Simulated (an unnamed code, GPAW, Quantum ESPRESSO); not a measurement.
How far PBE, PBE-D3(0), PBEsol miss the measured bulk modulus

Computed bulk modulus (GPa) beside measured values. Moduli come from Birch-Murnaghan fits over scaled cells with fixed shape and fractions. Spin polarisation and spin-orbit coupling are off unless named.

- PBE: GPAW (GPAW PAW data sets (gpaw-data 1.2.1)) for Al, Cu, BP, Ta, C; Quantum ESPRESSO (SSSP 1.3 efficiency PBE) for SiC; the unnamed code (all-electron LAPW, scalar-relativistic) for BN; cutoffs 600 to 800 eV for plane waves; k meshes of 1000 to 2197 points
- PBE-D3(0): GPAW (GPAW PAW data sets (gpaw-data 1.2.1)); cutoffs 600 to 800 eV; k meshes of 1000 to 2197 points
- PBEsol: GPAW (PAW data sets generated for this functional) for Al, Cu, BP, Ta, C; Quantum ESPRESSO (PseudoDojo 0.4.1 SR PBEsol standard) for SiC, BN; cutoffs 600 to 1143 eV; k meshes of 1000 to 2197 points

| crystal | measured | T (K) | source | PBE | PBE-D3(0) | PBEsol |
| --- | --- | --- | --- | --- | --- | --- |
| Al (Fm-3m) | 76.9 | - | [1] | 79.3 | 84.0 | 83.6 |
| Cu (Fm-3m) | 139 | - | [2] | 137.9 | 161.4 | 164.1 |
| BP (F-43m) | 174 | 300 | [3] | 162.1 | 166.2 | 169.7 |
| Ta (Im-3m) | 194 | - | [4] | 194.4 | 213.1 | 211.8 |
| SiC (F-43m) | 228 | 300 | [5] | 212.9 | 217.2 | 220.6 |
| BN (F-43m) | 395 | 300 | [6] | 371.9 | 378.5 | 385.2 |
| C (Fd-3m) | 443 | - | [7] | 433.3 | 436.3 | 450.5 |
| mean error (%) |  |  |  | -2.7 | +2.9 | +4.2 |
| mean absolute error (%) |  |  |  | 3.7 | 7.2 | 6.5 |

Measured values as reported or quoted in: [1] pmc:3831299, doi:10.1107/S0021889813023728. [2] pmc:10161880, doi:10.1107/S160057752300108X. [3] arxiv:1901.06272. [4] arxiv:1910.08312. [5] arxiv:1808.08201. [6] arxiv:1208.3664. [7] arxiv:1701.05631. A dash under T means that the source gives none. Most values rest on one paper, and a large miss can be the paper's sample or method.

Mean absolute errors: PBE 3.7, PBEsol 6.5, PBE-D3(0) 7.2 %; mean signed errors: PBE -2.7, PBE-D3(0) +2.9, PBEsol +4.2 %. The worst miss is PBEsol on Cu (+18.1 %). PBE: cells that are too large are too soft (the value errs the other way in Al). The runs are for a static lattice, while the measurements hold temperature and zero-point motion. Meshes of this size aren't converged for the metals. Columns can differ in programs, potentials, basis sets, cutoffs and meshes within a row, which adds scatter of its own.

The mean errors hide a split between bonding types. Both PBE-D3(0) and PBEsol give a higher modulus than PBE in every crystal, which brings BP, SiC, BN and diamond closer to measurement but moves Al, Cu and Ta further away. PBEsol is closest for the covalent crystals except diamond, where it overshoots and PBE-D3(0) is marginally better.

PBEsol's weaker gradient enhancement of exchange favours shorter bonds and hence a stiffer lattice, while D3 adds pairwise attraction. In metals, that attraction probably overcounts dispersion, because conduction electrons screen it. All three methods nevertheless preserve the measured order of stiffness, with diamond and BN at the top owing to their short, strong, directional bonds between small second-row atoms.

PBE's lowest overall error therefore doesn't make it the best choice for covalent solids. Since lattice vibrations normally soften a crystal, including them would probably widen PBE's deficit there, and its close agreement for Cu and Ta may partly reflect cancellation of errors.

Wall time: PBE equation of state in the unnamed code (2 atoms), 81 s, on one thread. Time covers all that its run computed. The hosts were shared, so times are rough. The unnamed code was a development build. Quantum ESPRESSO was version 7.5.
